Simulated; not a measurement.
**Ga2AsP: the effect of functional**

Crystal: Ga2AsP.

```
As Ga P
1.0
     1.96511    1.13456    6.41726
    -1.96511    1.13456    6.41726
     0.00000   -2.26911    6.41726
As Ga P
1 2 1
Direct
  0.87507 0.87507 0.87507
  0.49751 0.49751 0.49751
  0.00244 0.00244 0.00244
  0.37498 0.37498 0.37498
```

The cell comes from a database or a generator and needn't be the stable form of this composition.

Alike in all runs:

* Program: an electronic-structure code
* Task: band structure
* Potentials or basis: all-electron LAPW, scalar-relativistic
* Cutoff: 299 eV
* Basis error allowed: 0.002 eV/atom
* k mesh: 8 × 8 × 8
* Occupations: fermi-dirac, width 0.05 eV
* Spin: no spin polarisation

Question: One run gave: gap on the mesh 0.93 eV; pressure -0.4 GPa; largest force 0.02 eV/Å. Which functional did it use?
A. LDA
B. PBEsol
C. r2SCAN

Answer: B.

| functional | gap on the mesh (eV) | pressure (GPa) | largest force (eV/Å) |
| --- | --- | --- | --- |
| LDA | 0.79 | -2.5 | 0.01 |
| PBEsol | 0.93 | -0.4 | 0.02 |
| r2SCAN | 1.46 | 0.1 | 0.02 |

A k mesh can miss the band edges.

Not every run made on this cell is shown here.

Wall time of the runs with 4 atoms in the input: LDA band structure, 58 s; PBEsol band structure, 62 s; r2SCAN band structure, 70 s. They ran on 2 threads of Intel Xeon Platinum 8259CL (Skylake/Cascade Lake). Each time covers all that its run computed. The hosts were shared with other jobs. The program was a development build.
